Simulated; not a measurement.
Crystal: Bi.

```
Bi
1.0
     3.48860   -3.13258    0.00000
     3.48860    3.13258    0.00000
    -1.26023    0.00000    3.11355
Bi
2
Direct
  0.75306 0.75306 0.85738
  0.24694 0.24694 0.14262
```

This isn't the form of Bi at room conditions, which is rhombohedral.

Base run:

| Property | Result |
| --- | --- |
| Program | unnamed code |
| Functional | PBEsol |
| Potentials or basis | all-electron LAPW, scalar-relativistic |
| Cutoff | 190 eV |
| Density cutoff | 760 eV |
| Basis error allowed | 0.001 eV/atom |
| k mesh | 6 × 6 × 9 |
| Occupations | fermi-dirac, width 0.05 eV |
| Spin | no spin polarisation |

Its results: pressure -2.4 GPa; largest force 0.059 eV/Å.

Problem. The run is repeated on the same cell with these changes: functional from PBEsol to r2SCAN. What comes out?

Solution. Pressure -0.8 GPa; largest force 0.147 eV/Å.

Not every run made on this cell is shown here.

Wall times with 2 atoms in the input: r2SCAN band structure, 44 s on one thread of Arm Neoverse V2; PBEsol band structure, 90 s on one thread of Intel Xeon at 2.5 GHz (Skylake/Cascade Lake). This isn't a like-for-like benchmark. The hosts were shared, and the program was a development build.
